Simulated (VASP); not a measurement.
Write the native input for VASP 6.6.1 that does the following.

| Item | Value |
| --- | --- |
| Task | single point |
| Functional | PBEsol |
| Potentials or basis | VASP PAW PBE potentials, release 64 (Si) |
| Cutoff | 350 eV |
| k mesh | 2 × 3 × 3 |
| Occupations | gaussian, width 0.03 eV |
| Spin | collinear spin, ferromagnetic start |
| Starting moments | [0.0, 0.0, 0.0, 0.0, 0.0, 0.0, 0.0, 0.0, 0.0, 0.0, 0.0, 0.75, 0.75, 0.75, 0.0, 0.0, 0.0, 0.0, 0.0, 0.75, 0.0, 0.0, 0.0] μB |
| Dq | 1 |
| Further INCAR settings | LREAL = Auto; ALGO = Normal; EDIFF = 1e-05; NBANDS = 67; NELECT = 91.0 |

The structure of Si (a cell with a defect) lies in POSCAR:

```
Si
1.0
    0.0000000000      8.1555000000      8.1555000000
    5.4370000000      0.0000000000      5.4370000000
    5.4370000000      5.4370000000      0.0000000000
Si
23
Direct
    0.0000000000      0.0000000000      0.5000000000
    0.0000000000      0.5000000000      0.0000000000
    0.0000000000      0.5000000000      0.5000000000
    0.3333330000      0.0000000000      0.0000000000
    0.3333330000      0.0000000000      0.5000000000
    0.3333330000      0.5000000000      0.0000000000
    0.3333330000      0.5000000000      0.5000000000
    0.6666670000      0.0000000000      0.0000000000
    0.6666670000      0.0000000000      0.5000000000
    0.6666670000      0.5000000000      0.0000000000
    0.6666670000      0.5000000000      0.5000000000
    0.0833333333      0.1250000000      0.1250000000
    0.0833333333      0.1250000000      0.6250000000
    0.0833333333      0.6250000000      0.1250000000
    0.0833333333      0.6250000000      0.6250000000
    0.4166663333      0.1250000000      0.1250000000
    0.4166663333      0.1250000000      0.6250000000
    0.4166663333      0.6250000000      0.1250000000
    0.4166663333      0.6250000000      0.6250000000
    0.7500003333      0.1250000000      0.1250000000
    0.7500003333      0.1250000000      0.6250000000
    0.7500003333      0.6250000000      0.1250000000
    0.7500003333      0.6250000000      0.6250000000
```

These files were run (other wordings do the same):

INCAR

```
SYSTEM = Si
PREC = Accurate ; ENCUT = 350
EDIFF = 1E-5 ; ISMEAR = 0
SIGMA = 0.03 ; LREAL = Auto
LASPH = .True. ; NELM = 120
ALGO = Normal ; ISIF = 2
LWAVE = .False. ; LCHARG = .False.
ISPIN = 2 ; MAGMOM = 0 0 0 0 0 0 0 0 0 0 0 0.75 0.75 0.75 0 0 0 0 0 0.75 0 0 0
LORBIT = 11 ; GGA = PS
NBANDS = 67 ; NELECT = 91.0
KPAR = 4
```

KPOINTS

```
Automatic mesh
0
Gamma
  2 3 3
  0 0 0
```

Potentials or basis: VASP PAW PBE potentials, release 64 (Si).

Command:

```bash
$ cat potpaw_PBE.64/Si/POTCAR > POTCAR
$ mpirun -np 4 vasp_std > vasp.out
```

Results of the run:

- Largest force: 0.557 eV/Å
- Band gap on the k mesh: none (metal or under the smearing width)
- Net moment: 0.17 μB per cell
- Site moments: Si +0.00, -0.00, +0.03, +0.01 μB
- Valence electrons inside the program's atomic spheres: Si 1.67, 1.68, 1.61

Caveat: the cell is charged against a uniform background, so pressure and absolute levels hang on convention; the PAW data sets were made with another functional, which shifts forces and pressure a little; the cell was measured hot, at 618 K.

Run time: 2.4 min on 4 MPI ranks on Intel(R) Xeon(R) Platinum 8259CL CPU @ 2.50GHz (Skylake/Cascade Lake), on a shared host, peak memory 0.61 GiB a rank.
